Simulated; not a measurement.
**Deforming NaHF₂**

```
CELL_PARAMETERS angstrom
1.72845 0.99792 4.63887
-1.72845 0.99792 4.63887
0.00000 -1.99584 4.63887
ATOMIC_POSITIONS crystal
Na 0.00000 0.00000 0.00000
H 0.50000 0.50000 0.50000
F 0.41000 0.41000 0.41000
F 0.59000 0.59000 0.59000
```

Atom numbers follow the list: Na1, H2, F3, F4.

The cell comes from COD entry 1010284, which wasn't checked; take it as a given geometry. It is an old determination, and later ones may differ.

Level of theory: DFT, LDA, PAW with the program's default frozen-core files, scalar-relativistic.

Sampling and basis: a Γ-centred 10×10×10 k mesh, Fermi–Dirac smearing of 0.02 eV, cutoff 420 eV, no spin polarisation; the PAW files were made with PBE, and the program remakes their frozen cores for this functional.

The unchanged cell is at -7.03 GPa.

Semilocal functionals give too small gaps.

x, y and z are the Cartesian axes of the cell as listed; fractional coordinates follow a strain, and an engineering shear is twice the off-diagonal strain component.

Task: One change gave: energy change +0.2 meV/atom; stress change (xx, yy, zz, yz, xz, xy) -0.08, 0.09, 0.00, 0.28, 0.20, 0.09 GPa, compression positive; gap on the k mesh 6.35 → 6.34 eV. Which change was it?
A. equal xy, yz and zx engineering shear strains of +1 %
B. equal xy, yz and zx engineering shear strains of +2 %
C. equal xy, yz and zx engineering shear strains of -2 %
D. equal xy, yz and zx engineering shear strains of -1 %

Result: D. For equal xy, yz and zx engineering shear strains of -2 %: energy change +0.7 meV/atom; stress change (xx, yy, zz, yz, xz, xy) -0.16, 0.18, 0.00, 0.56, 0.40, 0.18 GPa, compression positive; change of the force on F4 (0.002, -0.020, -0.004) eV/Å; gap on the k mesh 6.35 → 6.33 eV. For equal xy, yz and zx engineering shear strains of +1 %: energy change +0.2 meV/atom; stress change (xx, yy, zz, yz, xz, xy) 0.08, -0.07, 0.00, -0.28, -0.20, -0.09 GPa, compression positive; gap on the k mesh 6.35 → 6.34 eV. For equal xy, yz and zx engineering shear strains of +2 %: energy change +0.7 meV/atom; stress change (xx, yy, zz, yz, xz, xy) 0.16, -0.14, 0.00, -0.55, -0.40, -0.19 GPa, compression positive; change of the force on F4 (-0.003, 0.017, -0.004) eV/Å; gap on the k mesh 6.35 → 6.33 eV.

Timing: 5 timed runs behind this (inputs of 4 atoms) took 13 to 30 s of wall time each (median 14 s), on one thread of Arm Neoverse V1 or Arm Neoverse V2. Launch command: `dft run input.yaml --threads 1 --pin off --max-ram 4096MiB --backend cpu --events-out ev --progress --plain --runs-dir out`. The hosts were shared, so the times are rough. The program was a development build.
